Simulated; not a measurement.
CaGaSiH: levels and charges under dearer methods

A database entry relaxed whole under r2SCAN at zero pressure (P3m1, No. 156):

```
Ca Ga Si H
1.0
     4.06797    0.00000    0.00000
    -2.03399    3.52297    0.00000
     0.00000    0.00000    4.75051
Ca Ga Si H
1 1 1 1
Direct
  0.33333 0.66667 0.99978
  0.00000 0.00000 0.55701
  0.66667 0.33333 0.43746
  0.00000 0.00000 0.92125
```

Its volume is 17.02 Å³ an atom, -1.4 % against the entry's 17.26, a cell as deposited in COD (2008).

Single points on this cell with plane-wave PAW DFT (r2SCAN 500 eV, hybrids 420 eV; fermi-dirac occupations of width 0.020 eV; no moments): r2SCAN on a 12×12×6 Γ-centred mesh; HSE06 on a 6×6×4 Γ-centred mesh; PBE0 on a 6×6×4 Γ-centred mesh.

Q: How do gap, pressure and charges move from level to level?

A: The runs give:

```json
{"level": "r2SCAN", "gap (eV), or kind": "0.49", "pressure (GPa)": "0.0", "Bader charge of Ca (e)": "+1.44", "Bader charge of Ga (e)": "+0.10", "Bader charge of Si (e)": "-0.93", "Bader charge of H (e)": "-0.61"}
{"level": "HSE06", "gap (eV), or kind": "0.75", "pressure (GPa)": "0.6", "Bader charge of Ca (e)": "+1.45", "Bader charge of Ga (e)": "+0.18", "Bader charge of Si (e)": "-1.01", "Bader charge of H (e)": "-0.62"}
{"level": "PBE0", "gap (eV), or kind": "1.36", "pressure (GPa)": "0.5", "Bader charge of Ca (e)": "+1.46", "Bader charge of Ga (e)": "+0.18", "Bader charge of Si (e)": "-1.02", "Bader charge of H (e)": "-0.62"}
```

Under r2SCAN the gap is 0.49 eV, over mesh and band path. HSE06 moves it by +0.26 eV and PBE0 by +0.88 eV; PBE0 keeps its exact exchange at long range, which widens the gap over HSE06's by 0.61 eV on their common mesh.

Caveats: the relaxation kept the start's symmetry; HSE06 is read on its mesh and at the zone's corners, PBE0 on its mesh alone; hybrid pressures are good to a few tenths of a GPa; pressure is positive in compression.

Run times: 4 timed runs behind this (inputs of 4 atoms) needed 31 s to 3.1 min of wall time each, on 2 threads of Intel Xeon Platinum 8488C (Sapphire Rapids). Launch command: `dft run input.yaml --threads 2 --pin off --max-ram 5632MiB --backend cpu --events-out ev --progress --plain --runs-dir out`. The hosts were shared, so the times are rough. The program was a development build.
